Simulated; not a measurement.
ZrNi:

```
Zr Ni
1.0
     1.63400   -4.96850    0.00000
     1.63400    4.96850    0.00000
     0.00000    0.00000    4.10100
Zr Ni
2 2
Direct
  0.36090 0.63910 0.75000
  0.63910 0.36090 0.25000
  0.08170 0.91830 0.75000
  0.91830 0.08170 0.25000
```

* Program: an electronic-structure code
* Task: single point
* Functional: PBE
* Potentials or basis: built-in PAW
* Cutoff: 420 eV (not typed: the program's choice for these potentials)
* k mesh: 9 × 9 × 7
* Occupations: fermi-dirac, width 0.05 eV
* Spin: collinear spin, ferromagnetic start
* Starting moments: [0.0, 0.0, 1.0, 1.0] μB

On this cell: pressure 1.3 GPa; largest force 0.102 eV/Å; net moment 0.00 μB per cell; band gap on the k mesh none (metal or under the smearing width).

The same run follows on a disturbed copy (atoms moved at random, drawn with an rms of 0.05 Å):

```
CELL_PARAMETERS angstrom
1.63400 -4.96850 0.00000
1.63400 4.96850 0.00000
0.00000 0.00000 4.10100
ATOMIC_POSITIONS crystal
Zr 0.36177 0.64505 0.74664
Zr 0.66645 0.37962 0.25400
Ni 0.08659 0.91863 0.73763
Ni 0.91818 0.09208 0.25377
```

**Question.** What does the disturbed cell give?

**Answer.** The energy (extrapolated to zero smearing) moves by +10.6 meV/atom; pressure 1.1 GPa; largest force 0.629 eV/Å; net moment 0.00 μB per cell; band gap on the k mesh none (metal or under the smearing width).

Forces in eV/Å, atoms in the order of the input:
```
Zr   0.042 -0.303  0.133
Zr  -0.314  0.464 -0.285
Ni   0.202  0.124  0.385
Ni   0.070 -0.285 -0.232
```

Stress tensor (GPa, compression positive):
```
 1.58  0.40  0.17
 0.40  1.11 -0.25
 0.17 -0.25  0.58
```

Caveats: the starting moments weren't kept.

Cost: of two timed runs behind this (PBE single point; inputs of 4 atoms), the shorter took 45 s of wall time and the longer 3.4 min, on one thread of Intel Xeon at 2.3 GHz. Launch command: `dft run input.yaml --threads 1 --pin off --max-ram 3584MiB --backend cpu --events-out ev --progress --plain --runs-dir out`. The hosts were shared, so the times are rough. The program was a development build.
